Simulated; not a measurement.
Wanted: the native input for a run.

```
Task                                : band structure
Functional                          : PBEsol
Potentials or basis                 : built-in PAW earlier set
Cutoff                              : 740 eV (not typed: the program's choice for these potentials)
k mesh                              : 7 × 7 × 7
Occupations                         : fermi-dirac, width 0.05 eV
Spin                                : no spin polarisation
Path                                : [["G", "X", "M", "G", "R", "X"], ["M", "R"]]
Points for each segment of the path : 14
```

Ti3Sn:

```
Sn Ti
1.0
     4.15693    0.00000    0.00000
     0.00000    4.15693    0.00000
     0.00000    0.00000    4.15693
Sn Ti
1 3
Direct
  0.00000 0.00000 0.00000
  0.00000 0.50000 0.50000
  0.50000 0.00000 0.50000
  0.50000 0.50000 0.00000
```

Measurements of this composition are mostly on another form, of space group No. 194.

The input as run:

input.yaml

```yaml
crystal:
  lattice:
    - [4.15692889, 0.0, 0.0]
    - [0.0, 4.15692889, 0.0]
    - [0.0, 0.0, 4.15692889]
  atoms:
    - { symbol: Sn, position: [0.0, 0.0, 0.0] }
    - { symbol: Ti, position: [0.0, 0.5, 0.5] }
    - { symbol: Ti, position: [0.5, 0.0, 0.5] }
    - { symbol: Ti, position: [0.5, 0.5, 0.0] }
hamiltonian:
  xc: pbesol
  pseudopotentials: { kind: paw, source: dft }
kpoints:
  mp_grid: { grid: [7, 7, 7] }
  band_path:
    path:
      - [[0.0, 0.0, 0.0], [0.0, 0.5, 0.0], [0.5, 0.5, 0.0], [0.0, 0.0, 0.0], [0.5, 0.5, 0.5], [0.0, 0.5, 0.0]]
      - [[0.5, 0.5, 0.0], [0.5, 0.5, 0.5]]
    npoints: 14
scf:
  occupations: { method: fermi_dirac, width: 0.05 }
  n_extra_bands: 10
output:
  forces: true
  stress: true
  eigenvalues: true
  fatbands: true
```

Potentials or basis: built-in PAW earlier set.

Launch:

```sh
$ dft run input.yaml --threads 2 --pin off --max-ram 5632MiB --backend cpu --events-out ev --progress --plain --runs-dir out
```

Results of the run:

```json
{
  "Pressure": "-3.7 GPa",
  "Band gap on the k mesh": "none (metal or under the smearing width)"
}
```

Caveat: spin-orbit coupling is left out, which moves the levels of the heavy elements; the PAW data sets come from PBE, with cores solved anew for the run's functional, which leaves a small shift of forces and pressure.

Wall time 16 s on 2 threads of Arm Neoverse V1 (shared host), peak memory 0.52 GiB.
